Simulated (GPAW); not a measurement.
# MgCu2 (Fd-3m) in GPAW: settings compared

The runs below take MgCu2 through equation of state, with TASK, PBE+D3.

Program: GPAW 26.7.0. These are calculated values, not measurements. Logs are shortened: lines on timing, memory, paths and dates and some standing lists are left out, and cuts for length are marked. The log counts tension as positive stress, the text compression.

## Step 1: The crystal as given

The structure is cubic, space group Fd-3m (No. 227). Conventional cell: a = 7.021 Å, b = 7.021 Å, c = 7.021 Å, α = 90.00°, β = 90.00°, γ = 90.00°. Around Cu (site symmetry -3m) lie 6 Cu at 2.48 Å. Mg (site symmetry -43m) is surrounded by 12 Cu at 2.91 Å and 4 Mg at 3.04 Å.

## Step 2: Equation of state, TASK

Contents of run.py:

```python
from ase.eos import EquationOfState
from ase.io import Trajectory, read
from ase.units import GPa
from gpaw import GPAW, PW

atoms = read('MgCu2.xyz')

traj = Trajectory('eos.traj', 'w')
volumes, energies = [], []
for x in [0.94, 0.96, 0.98, 1.0, 1.02, 1.04, 1.06]:
    a = atoms.copy()
    a.set_cell(atoms.cell * x**(1 / 3), scale_atoms=True)
    calc = GPAW(mode=PW(800),
                xc='MGGA_X_TASK+LDA_C_PW',
                kpts={'size': (5, 5, 5), 'gamma': True},
                occupations={'name': 'fermi-dirac', 'width': 0.05},
                nbands=56,
                convergence={'density': 1e-05, 'energy': 1e-05},
                maxiter=150,
                txt=f'eos-{x:.2f}.txt')
    a.calc = calc
    energies.append(a.get_potential_energy(force_consistent=True))
    volumes.append(a.get_volume())
    p = -a.get_stress()[:3].mean() / GPa
    calc.write(f'eos-{x:.2f}.gpw')
    traj.write(a)
    print(f'{x:.2f} {volumes[-1]:10.4f} A^3 {energies[-1]:14.6f} eV {p:9.3f} GPa', flush=True)

v0, e0, B = EquationOfState(volumes, energies, eos='birchmurnaghan').fit()
print(f'V0 = {v0:.4f} A^3, E0 = {e0:.6f} eV, B0 = {B / GPa:.2f} GPa')
```

Contents of MgCu2.xyz:

```xyz
6
Lattice="0.0000000000 3.5105000000 3.5105000000 3.5105000000 0.0000000000 3.5105000000 3.5105000000 3.5105000000 0.0000000000" Properties=species:S:1:pos:R:3 pbc="T T T"
Cu     2.6328750000      0.8776250000      2.6328750000
Cu     2.6328750000      2.6328750000      0.8776250000
Cu     0.8776250000      2.6328750000      2.6328750000
Cu     0.8776250000      0.8776250000      0.8776250000
Mg     5.2657500000      5.2657500000      5.2657500000
Mg     3.5105000000      3.5105000000      3.5105000000
```

Potentials or basis: GPAW PAW data sets (gpaw-data 1.2.1), pw.

Launch:

```bash
OMP_NUM_THREADS=1 python run.py
```

The program printed:

```text
__  _  _
 | _ |_)|_||  |
 |__||  | ||/\| - 26.7.0

Input parameters:
  mode=PW(ecut=800.0),
  convergence={'density': 1e-05, 'energy': 1e-05},
  kpts=MonkhorstPack(size=(5, 5, 5), gamma=True),
  maxiter=150,
  nbands=56,
  occupations=Occupations(name='fermi-dirac', width=0.05),
  xc=XC(name='MGGA_X_TASK+LDA_C_PW')

Diagonalizing LCAO Hamiltonian
Converting LCAO to pw mode

                    Mg

               Mg
        Cu
           Cu
            Cu
       Cu

Atoms  # Å, Bohr magnetons
|   | symbol |        x |        y |        z |    initial magnetic moments |
|---|--------|----------|----------|----------|-----------------------------|
| 0 |     Cu | 2.579128 | 0.859709 | 2.579128 | ( 0.0000,  0.0000,  0.0000) |
| 1 |     Cu | 2.579128 | 2.579128 | 0.859709 | ( 0.0000,  0.0000,  0.0000) |
| 2 |     Cu | 0.859709 | 2.579128 | 2.579128 | ( 0.0000,  0.0000,  0.0000) |
| 3 |     Cu | 0.859709 | 0.859709 | 0.859709 | ( 0.0000,  0.0000,  0.0000) |
| 4 |     Mg | 5.158256 | 5.158256 | 5.158256 | ( 0.0000,  0.0000,  0.0000) |
| 5 |     Mg | 3.438837 | 3.438837 | 3.438837 | ( 0.0000,  0.0000,  0.0000) |

Unit cell  # Å
| periodic |        x |        y |        z |  lengths |    angles |
|----------|----------|----------|----------|----------|-----------|
|      yes | 0.000000 | 3.438837 | 3.438837 | 4.863250 | 60.000000 |
|      yes | 3.438837 | 0.000000 | 3.438837 | 4.863250 | 60.000000 |
|      yes | 3.438837 | 3.438837 | 0.000000 | 4.863250 | 60.000000 |

Number of symmetries: 24
Symmetry operations  # r_c * U_cc + t_c -> r_c
|    | kind |            matrix            |
|----|------|------------------------------|
|  0 |  E   |  1, 0, 0,  0, 1, 0,  0, 0, 1 |
|  1 |  σ   |  1, 0, 0,  0, 0, 1,  0, 1, 0 |
|  2 |  σ   |  1, 0,-1,  0, 1,-1,  0, 0,-1 |
|  3 |  C3  |  1, 0,-1,  0, 0,-1,  0, 1,-1 |
|  4 |  C3  |  1,-1, 0,  0,-1, 1,  0,-1, 0 |
|  5 |  σ   |  1,-1, 0,  0,-1, 0,  0,-1, 1 |
|  6 |  σ   |  0, 1, 0,  1, 0, 0,  0, 0, 1 |
|  7 |  C3  |  0, 1, 0,  0, 0, 1,  1, 0, 0 |
|  8 |  C2  |  0, 1,-1,  1, 0,-1,  0, 0,-1 |
|  9 |  S4  |  0, 1,-1,  0, 0,-1,  1, 0,-1 |
| 10 |  C3  |  0, 0, 1,  1, 0, 0,  0, 1, 0 |
| 11 |  σ   |  0, 0, 1,  0, 1, 0,  1, 0, 0 |
| 12 |  S4  |  0, 0,-1,  1, 0,-1,  0, 1,-1 |
| 13 |  C3  |  0, 0,-1,  0, 1,-1,  1, 0,-1 |
| 14 |  S4  |  0,-1, 1,  1,-1, 0,  0,-1, 0 |
| 15 |  C2  |  0,-1, 1,  0,-1, 0,  1,-1, 0 |
| 16 |  C3  |  0,-1, 0,  1,-1, 0,  0,-1, 1 |
| 17 |  S4  |  0,-1, 0,  0,-1, 1,  1,-1, 0 |
| 18 |  S4  | -1, 1, 0, -1, 0, 1, -1, 0, 0 |
| 19 |  C3  | -1, 1, 0, -1, 0, 0, -1, 0, 1 |
| 20 |  C3  | -1, 0, 1, -1, 1, 0, -1, 0, 0 |
| 21 |  S4  | -1, 0, 1, -1, 0, 0, -1, 1, 0 |
| 22 |  σ   | -1, 0, 0, -1, 1, 0, -1, 0, 1 |
| 23 |  C2  | -1, 0, 0, -1, 0, 1, -1, 1, 0 |

BZ-sampling:
  Number of BZ points: 125
  Number of IBZ points: 10

  Monkhorst-Pack size: [5, 5, 5]
  Monkhorst-Pack shift: [0, 0, 0]

K-points  # in reciprocal-cell coordinates
|   |                                coordinates |     weight |
|---|--------------------------------------------|------------|
| 0 | (  0.00000000,   0.00000000,   0.00000000) | 0.00800000 |
| 1 | (  0.20000000,   0.20000000,   0.00000000) | 0.04800000 |
| 2 | (  0.20000000,   0.20000000,   0.20000000) | 0.06400000 |
| 3 | (  0.40000000,   0.20000000,  -0.20000000) | 0.19200000 |
| 4 | (  0.40000000,   0.20000000,   0.20000000) | 0.09600000 |
| 5 | (  0.40000000,   0.40000000,  -0.40000000) | 0.19200000 |
| 6 | (  0.40000000,   0.40000000,  -0.20000000) | 0.09600000 |
| 7 | (  0.40000000,   0.40000000,   0.00000000) | 0.04800000 |
| 8 | (  0.40000000,   0.40000000,   0.20000000) | 0.19200000 |
| 9 | (  0.40000000,   0.40000000,   0.40000000) | 0.06400000 |

Plane wave coefficients: 4279
Cutoff: 800.0 eV

Spin-components: 1 (collinear spins)
Bands:           56
Projectors:      34
Spin-degeneracy: 2
Datatype:        complex128

Parallelization:
  kpt:    1
  domain: 1
  band:   1

Density:
  Valence electrons: 64.0
  Components: 1
  Grid points: [32 32 32]
  Charge: 0.0  # |e|

Potential:
  Grid points: [32 32 32]

species:
  Cu:
    name:    Copper
    Z:       29.0
    valence: 11
    core:    18
    charge:  0.0  # [|e|]
    compensation charges:
      type: gauss
      rc: 0.33  # [Å]
      lmax: 2
    cutoffs:
      filter: 2.06  # [Å]
      core: 2.43  # [Å]
    projectors
    | kind |    occ | energy [eV] | rcut [Å] |
    |------|--------|-------------|----------|
    |   4s |  1.000 |      -4.609 |    1.164 |
    |   4p |  0.000 |      -0.698 |    1.164 |
    |   3d | 10.000 |      -5.039 |    1.058 |
    |    s |        |      22.603 |    1.164 |
    |    p |        |      26.513 |    1.164 |
    |    d |        |      22.172 |    1.058 |

    Using partial waves for Cu as LCAO basis

  Mg:
    name:    Magnesium
    Z:       12.0
    valence: 10
    core:    2
    charge:  0.0  # [|e|]
    compensation charges:
      type: gauss
      rc: 0.33  # [Å]
      lmax: 2
    cutoffs:
      filter: 1.86  # [Å]
      core: 0.54  # [Å]
    projectors
    | kind |    occ | energy [eV] | rcut [Å] |
    |------|--------|-------------|----------|
    |   2s |  2.000 |     -79.840 |    1.090 |
    |   3s |  2.000 |      -4.705 |    1.090 |
    |   2p |  6.000 |     -46.613 |    1.085 |
    |   3p |  0.000 |      -1.330 |    1.085 |
    |    d |        |       0.000 |    1.037 |

    Using partial waves for Mg as LCAO basis

Reference energy: -190985.097142  # eV

eigensolver:
  PPCG
  Converge bands: occupied
  niter=2

density mixing:
  MSR1-Mixer
  Pratt-step length: 0.05
  Maximum mixing coefficient: 0.75
  Old densities: 10
  SVD Regularization: 0.005
  Good broyden scale: 1.0
  Trust region scale: 1.0
  Backstep threshold: 4.0
  History deletion threshold: 6.0
  Fourier metric: weight=20.0, sigma=0.015

occupation numbers:
  Fermi-Dirac:
    width: 0.0500  # eV

poisson solver:
  ecut: 6400.0  # eV

xc functional:
  name: MGGA_X_TASK+LDA_C_PW with 2 nearest neighbor stencil

convergence criteria:
- Maximum integral of absolute [dens]ity change: 1e-05 electrons / valence electron
- Maximum [total energy] change in last 3 cyles: 1e-05 eV / valence electron
- Maximum integral of absolute [eigenst]ate change: 4e-08 eV^2 / valence electron
maximum number of iterations: 150

SCF iterations
|iter     | |      energy | eigst |  dens |
|---------|-|-------------|-------|-------|
|iter:   1| |   -2.830290 | +0.57 |       |
|iter:   2| |   27.549364 | -0.40 | -1.05 |
|iter:   3| |   27.311515 | -2.02 | -1.32 |
|iter:   4| |   27.110251 | -1.64 | -1.39 |
|iter:   5| |   26.741821 | -1.37 | -1.80 |
|iter:   6| |   26.776366 | -2.24 | -1.86 |
|iter:   7| |   26.795319 | -2.28 | -1.99 |
|iter:   8| |   26.802027 | -3.64 | -2.27 |
|iter:   9| |   26.805386 | -4.29 | -2.50 |
|iter:  10| |   26.805804 | -4.72 | -2.92 |
|iter:  11| |   26.805754c| -5.57 | -3.76 |
|iter:  12| |   26.805756c| -6.60 | -4.14 |
|iter:  13| |   26.805757c| -7.18 | -4.78 |
|iter:  14| |   26.805757c| -7.97c| -5.27c|

Converged in 14 steps
Energy contributions relative to reference atoms: (reference = -190985.097142)

Energy contributions:
  Kinetic:          78.310740
  Coulomb:         -72.624625
  Zero:              0.641265
  External:          0.000000
  Xc:               20.501149
  Entropy:          -0.045546
  Spinorbit:         0.000000
  ----------------------------
  Free energy:      26.782984
  Extrapolated:     26.805757

dipole moment: (-17.440465, -17.440465, -17.440465)  # |e|*Ang

Fermi level: 6.991
Eigenvalues  # (at kpt = [0.000, 0.000, 0.000])
| band index |      eig [eV] | occ [0-2] |
|------------|---------------|-----------|
|          0 |       -73.158 |     2.000 |
|        ... |               |           |
|         25 |         4.464 |     2.000 |
|         26 |         5.301 |     2.000 |
|         27 |         5.301 |     2.000 |
|         28 |         5.301 |     2.000 |
|         29 |         6.918 |     1.624 |
|         30 |         6.918 |     1.624 |
[... 8 lines left out ...]
|         39 |        14.515 |     0.000 |
|         40 |        14.515 |     0.000 |
|        ... |               |           |
|         55 |        34.078 |     0.000 |

No gap
No difference between direct/indirect transitions

Stress tensor  # eV/Ang^3
|         x |         y |         z |
|-----------|-----------|-----------|
| -0.063697 |  0.000000 |  0.000000 |
|  0.000000 | -0.063697 | -0.000000 |
|  0.000000 | -0.000000 | -0.063697 |

# Writing to eos-0.94.gpw (mode='')
```

stdout:

```text
0.94    81.3326 A^3      26.782984 eV    10.205 GPa
0.96    83.0631 A^3      26.680070 eV     7.487 GPa
0.98    84.7936 A^3      26.605420 eV     5.048 GPa
1.00    86.5241 A^3      26.556086 eV     2.860 GPa
1.02    88.2545 A^3      26.529349 eV     0.895 GPa
1.04    89.9850 A^3      26.522997 eV    -0.875 GPa
1.06    91.7155 A^3      26.534553 eV    -2.466 GPa
V0 = 89.7076 A^3, E0 = 26.522696 eV, B0 = 88.38 GPa
```

eos-0.98.txt:

```text
SCF iterations
|iter     | |      energy | eigst |  dens |
|---------|-|-------------|-------|-------|
|iter:   1| |   -2.857826 | +0.54 |       |
|iter:   2| |   27.453361 | -0.39 | -1.05 |
|iter:   3| |   27.195487 | -2.02 | -1.33 |
|iter:   4| |   26.944480 | -1.64 | -1.40 |
|iter:   5| |   26.563245 | -1.38 | -1.80 |
|iter:   6| |   26.592013 | -2.19 | -1.85 |
[... 47 lines left out ...]
|         39 |        13.828 |     0.000 |
|        ... |               |           |
|         55 |        32.987 |     0.000 |

No gap
No difference between direct/indirect transitions

Stress tensor  # eV/Ang^3
|         x |         y |         z |
|-----------|-----------|-----------|
| -0.031505 | -0.000000 |  0.000000 |
| -0.000000 | -0.031505 |  0.000000 |
|  0.000000 |  0.000000 | -0.031505 |

# Writing to eos-0.98.gpw (mode='')
```

Run time: 26 min. Hardware: 1 thread of Arm Neoverse V2, shared host; peak memory 1 GiB.

Results:

| Property | Result |
| --- | --- |
| Equilibrium volume | 14.95 Å³/atom (rough: see the caveat) |
| Bulk modulus | 88 GPa (rough) |

Energy against volume, from the lowest point:
```
volume (Å³/atom)  energy (meV/atom)
          13.555              43.33
          13.844              26.18
          14.132              13.74
          14.421               5.51
          14.709               1.06
          14.998               0.00
          15.286               1.93
```

Caveat: with these Cu and Au data sets, volumes or pressures lay over 1.5 % or 2 GPa off other programs in two to four cells of ten; the PAW data sets were made with another functional, which shifts forces and pressure a little.

## Step 3: Equation of state, PBE+D3

run.py: that of step 2 with these lines changed.

```diff
@@ -1 +1,4 @@
+import spglib
+from ase import Atoms
+from ase.calculators.mixing import SumCalculator
 from ase.eos import EquationOfState
@@ -3,5 +6,9 @@
 from ase.units import GPa
+from dftd3.ase import DFTD3
 from gpaw import GPAW, PW
 
-atoms = read('MgCu2.xyz')
+atoms = read('MgCu2.cif')
+cell, positions, numbers = spglib.find_primitive(
+    (atoms.cell[:], atoms.get_scaled_positions(), atoms.numbers), symprec=1e-4)
+atoms = Atoms(numbers, cell=cell, scaled_positions=positions, pbc=True)
 
@@ -13,3 +20,3 @@
     calc = GPAW(mode=PW(800),
-                xc='MGGA_X_TASK+LDA_C_PW',
+                xc='PBE',
                 kpts={'size': (5, 5, 5), 'gamma': True},
@@ -20,4 +27,4 @@
                 txt=f'eos-{x:.2f}.txt')
-    a.calc = calc
-    energies.append(a.get_potential_energy(force_consistent=True))
+    a.calc = SumCalculator([calc, DFTD3(method='pbe', damping='d3zero')])
+    energies.append(a.get_potential_energy())
     volumes.append(a.get_volume())
```

Contents of MgCu2.cif:

```cif
data_MgCu2
_cell_length_a 7.02100000
_cell_length_b 7.02100000
_cell_length_c 7.02100000
_cell_angle_alpha 90.00000000
_cell_angle_beta 90.00000000
_cell_angle_gamma 90.00000000
_space_group_name_H-M_alt 'Fd-3m'
_space_group_name_Hall 'F 4d 2 3 -1d'
_space_group_IT_number 227
loop_
_space_group_symop_operation_xyz
'x,y,z'
'-y+1/4,x+1/4,z+1/4'
'-x,-y+1/2,z+1/2'
'y+3/4,-x+1/4,z+3/4'
'x,-y,-z'
'-y+1/4,-x+3/4,-z+3/4'
'-x,y+1/2,-z+1/2'
'y+3/4,x+3/4,-z+1/4'
'z,x,y'
'z+1/4,-y+1/4,x+1/4'
'z+1/2,-x,-y+1/2'
'z+3/4,y+3/4,-x+1/4'
'-z,x,-y'
'-z+3/4,-y+1/4,-x+3/4'
'-z+1/2,-x,y+1/2'
'-z+1/4,y+3/4,x+3/4'
'y,z,x'
'x+1/4,z+1/4,-y+1/4'
'-y+1/2,z+1/2,-x'
'-x+1/4,z+3/4,y+3/4'
'-y,-z,x'
'-x+3/4,-z+3/4,-y+1/4'
'y+1/2,-z+1/2,-x'
'x+3/4,-z+1/4,y+3/4'
'-x+1/4,-y+1/4,-z+1/4'
'y,-x,-z'
'x+1/4,y+3/4,-z+3/4'
'-y+1/2,x,-z+1/2'
'-x+1/4,y+1/4,z+1/4'
'y,x+1/2,z+1/2'
'x+1/4,-y+3/4,z+3/4'
'-y+1/2,-x+1/2,z'
'-z+1/4,-x+1/4,-y+1/4'
'-z,y,-x'
'-z+3/4,x+1/4,y+3/4'
'-z+1/2,-y+1/2,x'
'z+1/4,-x+1/4,y+1/4'
'z+1/2,y,x+1/2'
'z+3/4,x+1/4,-y+3/4'
[... 91 lines left out ...]
'-z+1/4,x+1/4,y+1/4'
'-z,-y+1/2,x+1/2'
'z+3/4,-x+1/4,y+3/4'
'z,y,x'
'z+1/4,x+1/4,-y+1/4'
'z+1/2,-y+1/2,-x'
'-y+3/4,-z+1/4,-x+3/4'
'-x+1/2,-z,y+1/2'
'y+1/4,-z+3/4,x+3/4'
'x+1/2,-z+1/2,-y'
'y+3/4,z+1/4,-x+3/4'
'x,z+1/2,y+1/2'
'-y+1/4,z+3/4,x+3/4'
'-x,z,-y'
'x+1/2,y+1/2,z'
'-y+3/4,x+3/4,z+1/4'
'-x+1/2,-y,z+1/2'
'y+1/4,-x+3/4,z+3/4'
'x+1/2,-y+1/2,-z'
'-y+3/4,-x+1/4,-z+3/4'
'-x+1/2,y,-z+1/2'
'y+1/4,x+1/4,-z+1/4'
'z+1/2,x+1/2,y'
'z+3/4,-y+3/4,x+1/4'
'z,-x+1/2,-y+1/2'
'z+1/4,y+1/4,-x+1/4'
'-z+1/2,x+1/2,-y'
'-z+1/4,-y+3/4,-x+3/4'
'-z,-x+1/2,y+1/2'
'-z+3/4,y+1/4,x+3/4'
'y+1/2,z+1/2,x'
'x+3/4,z+3/4,-y+1/4'
'-y,z,-x'
'-x+3/4,z+1/4,y+3/4'
'-y+1/2,-z+1/2,x'
'-x+1/4,-z+1/4,-y+1/4'
'y,-z,-x'
'x+1/4,-z+3/4,y+3/4'
'-x+3/4,-y+3/4,-z+1/4'
'y+1/2,-x+1/2,-z'
'x+3/4,y+1/4,-z+3/4'
'-y,x+1/2,-z+1/2'
'-x+3/4,y+3/4,z+1/4'
'y+1/2,x,z+1/2'
'x+3/4,-y+1/4,z+3/4'
'-y,-x,z'
'-z+3/4,-x+3/4,-y+1/4'
'-z+1/2,y+1/2,-x'
'-z+1/4,x+3/4,y+3/4'
'-z,-y,x'
'z+3/4,-x+3/4,y+1/4'
'z,y+1/2,x+1/2'
'z+1/4,x+3/4,-y+3/4'
'z+1/2,-y,-x+1/2'
'-y+3/4,-z+3/4,-x+1/4'
'-x+1/2,-z+1/2,y'
'y+1/4,-z+1/4,x+1/4'
'x+1/2,-z,-y+1/2'
'y+3/4,z+3/4,-x+1/4'
'x,z,y'
'-y+1/4,z+1/4,x+1/4'
'-x,z+1/2,-y+1/2'
loop_
_atom_site_label
_atom_site_type_symbol
_atom_site_symmetry_multiplicity
_atom_site_Wyckoff_symbol
_atom_site_fract_x
_atom_site_fract_y
_atom_site_fract_z
_atom_site_occupancy
Cu1 Cu 16 d 0.3750000000 0.6250000000 0.3750000000 1
Mg1 Mg 8 a 0.2500000000 0.2500000000 0.2500000000 1
```

Potentials or basis: GPAW PAW data sets (gpaw-data 1.2.1), pw.

Launch:

```bash
OMP_NUM_THREADS=1 python run.py
```

Wall time 7.4 min (1 thread of Arm Neoverse V2, shared host); peak memory 0.57 GiB.

It converged, with:

- Equilibrium volume: 13.91 Å³/atom
- Bulk modulus: 100 GPa
- Pressure derivative of the bulk modulus: 5.0

Energy against volume, from the lowest point:
```csv
volume (Å³/atom),energy (meV/atom)
13.555,2.88
13.844,0.00
14.132,0.99
14.421,5.35
14.709,12.70
14.998,22.71
15.286,35.02
```

Caveat: with these Cu and Au data sets, volumes or pressures lay over 1.5 % or 2 GPa off other programs in two to four cells of ten.
